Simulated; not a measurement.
Input and command of a plane-wave DFT calculation:

```yaml
crystal:
  lattice:
    - [-1.9435, 1.9435, 4.775]
    - [1.9435, -1.9435, 4.775]
    - [1.9435, 1.9435, -4.775]
  atoms:
    - { symbol: Li, position: [0.0, 0.0, 0.0] }
    - { symbol: Cu, position: [0.75, 0.25, 0.5] }
    - { symbol: Cu, position: [0.25, 0.75, 0.5] }
    - { symbol: P, position: [0.388, 0.388, 0.0] }
    - { symbol: P, position: [0.612, 0.612, 0.0] }
basis:
  ecutwfc: 420
kpoints:
  mp_grid: { grid: [14, 14, 14] }
hamiltonian:
  xc: pbe
scf:
  occupations: { method: gaussian, width: 0.1 }
output:
  forces: true
  stress: true
  eigenvalues: true
relax:
  adjacent_minimum: "off"
  f_tol: 0.01
  max_steps: 80
  cell: { stress_tol: 0.05 }
```

```bash
dft run input.yaml --threads 1 --pin off --max-ram 2560MiB --backend cpu --events-out ev --progress --plain --runs-dir out
```

Processor: Intel(R) Xeon(R) Platinum 8259CL CPU @ 2.50GHz (Skylake/Cascade Lake), 1 thread, on a host shared with other jobs.

**Question.** How long does it run, and how much memory does it take?

**Answer.** About 2.9 min on 1 thread of Intel(R) Xeon(R) Platinum 8259CL CPU @ 2.50GHz (Skylake/Cascade Lake) (shared host), peak memory 0.74 GiB. It solves 31 bands at 244 k points (the mesh reduced by symmetry) with about 1387 plane waves (on the last cell), in 27 SCF iterations over 4 ionic steps.
